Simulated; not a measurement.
# NbRu: under pressure

The task here is to estimate one member of a computed series from the others.

Computed with an electronic-structure code (DFT PBEsol, scalar-relativistic, plane waves, PAW, unless a step's input says otherwise).

1 further run of the same task is left out (set aside as unsound or not needed).

### The starting structure

Symmetry: P4/mmm, No. 123, tetragonal system. The conventional cell has a = 3.025 Å, b = 3.025 Å, c = 3.382 Å, α = 90.00°, β = 90.00°, γ = 90.00°. Nb (site symmetry 4/mmm) is surrounded by 8 Ru at 2.73 Å and 4 Nb at 3.03 Å. Around Ru (site symmetry 4/mmm) lie 8 Nb at 2.73 Å and 4 Ru at 3.03 Å.

Coordinates:

```cif
data_structure
_symmetry_space_group_name_H-M 'P 1'
_symmetry_Int_Tables_number 1
_cell_length_a 3.0255
_cell_length_b 3.0255
_cell_length_c 3.3822
_cell_angle_alpha 90.000
_cell_angle_beta 90.000
_cell_angle_gamma 90.000
_cell_volume 30.96
loop_
_atom_site_label
_atom_site_type_symbol
_atom_site_fract_x
_atom_site_fract_y
_atom_site_fract_z
_atom_site_occupancy
Nb1 Nb 0.00000 0.00000 0.00000 1
Ru1 Ru 0.50000 0.50000 0.50000 1
```

It is the result of an earlier relaxation at this level (volume 15.48 Å³/atom; gap on the mesh: none (metal)).

The first run:

Input file input.yaml:

```yaml
crystal:
  lattice:
    - [3.0540931551, 0.0, 0.0]
    - [0.0, 3.0540931551, 0.0]
    - [0.0, 0.0, 3.4141458902]
  atoms:
    - { symbol: Nb, position: [0.0, 0.0, 0.0] }
    - { symbol: Ru, position: [0.5, 0.5, 0.5] }
basis:
  ecutwfc: 420
kpoints:
  mp_grid: { grid: [14, 14, 12] }
hamiltonian:
  xc: pbesol
scf:
  occupations: { method: gaussian, width: 0.1 }
output:
  forces: true
  stress: true
  eigenvalues: true
relax:
  adjacent_minimum: "off"
  f_tol: 0.008
  max_steps: 50
  cell: { stress_tol: 0.08, p_target: -3.0 }
```

The run is started by

```sh
$ dft run input.yaml --threads 1 --pin off --max-ram 2560MiB --backend cpu --events-out ev --progress --plain --runs-dir out
```

Steps of the session up to this table: Target pressure -3 GPa; Relaxing at 3 GPa; Relaxing at 8 GPa; Target pressure 15 GPa; 30 GPa; Target pressure 60 GPa.

One table of the session follows, with a row left open; its other results are not shown here.

Lengths are those of the vectors of the cell that was run:

| P (GPa) | V (Å³/atom) | a (Å) | b (Å) | c (Å) | ΔH (eV/atom) |
| --- | --- | --- | --- | --- | --- |
| -3 | 15.67 | 3.037 | 3.037 | 3.396 | -0.292 |
| 0 | 15.48 | 3.025 | 3.025 | 3.382 | 0.000 |
| 3 | 15.30 | 3.014 | 3.014 | 3.369 | 0.288 |
| 8 | 15.03 | 2.996 | 2.996 | 3.350 | 0.761 |
| 15 | ? | ? | ? | ? | ? |
| 30 | 14.06 | 2.924 | 2.924 | 3.288 | 2.755 |
| 60 | 13.10 | 2.853 | 2.853 | 3.219 | 5.292 |

Estimate the missing values for P (GPa) = 15.

Worked estimate for «V (Å³/atom)». A straight line through the neighbours (8, 15.03) and (30, 14.06) gives 15.03 + (14.06 − 15.03) × (15 − 8) / (30 − 8) = 14.72; a parabola fitted to 4 rows on both sides gives 14.70.

**Answer.** V (Å³/atom): 14.69; a (Å): 2.972; b (Å): 2.972; c (Å): 3.325; ΔH (eV/atom): 1.410. In «V (Å³/atom)» the line misses by +0.03 and the parabola by +0.01.

ΔH is E + PV over the energy at zero pressure; a, b and c are the vectors of the computed cell. 

Caveats from the session: Other structures may take over in this range; these runs cannot find them.

Run times: 7 timed runs behind this (inputs of 2 atoms) needed 31 to 45 s of wall time each (median 37 s), on one thread of Arm Neoverse V1 or Arm Neoverse V2. Of these: PBEsol cell relaxation, 37 s. The hosts were shared, so the times are rough. The program was a development build.
